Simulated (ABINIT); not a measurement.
Crystal: BW.

```
W B
1.0
     1.58091   -4.24112    0.00000
     1.58091    4.24112    0.00000
     0.00000    0.00000    3.09513
W B
2 2
Direct
  0.14461 0.85539 0.25000
  0.85539 0.14461 0.75000
  0.43898 0.56102 0.25000
  0.56102 0.43898 0.75000
```

The cell comes from a database or a generator and needn't be the stable form of this composition.

Base run:

| Property | Result |
| --- | --- |
| Program | ABINIT 10.8.3 (patched build) |
| Functional | PBEsol |
| Potentials or basis | PseudoDojo NC SR PBEsol v0.4.1 standard |
| Cutoff | 925 eV |
| k mesh | 7 × 7 × 7 |
| Occupations | fermi-dirac, width 0.05 eV |
| Spin | no spin polarisation |

Its results: band gap on the k mesh none (metal or under the smearing width); pressure -3.5 GPa; largest force 0.142 eV/Å.

The run is repeated on the same cell with these changes: functional from PBEsol to LDA; potentials or basis from PseudoDojo NC SR PBEsol v0.4.1 standard to PseudoDojo NC SR LDA v0.4.1 standard; cutoff from 925 eV to 816 eV. What comes out?

Band gap on the k mesh none (metal or under the smearing width); pressure -11.2 GPa; largest force 0.099 eV/Å.

Wall time of the runs with 4 atoms in the input: PBEsol single point, 49 s on 4 MPI ranks of Arm Neoverse V1; LDA single point, 87 s on one thread of Intel Xeon 6975P-C (Granite Rapids). Launch command of the longer: `abinit run.abi > log 2>&1`. Each time covers all that its run computed. The hosts were shared, so the times are rough.
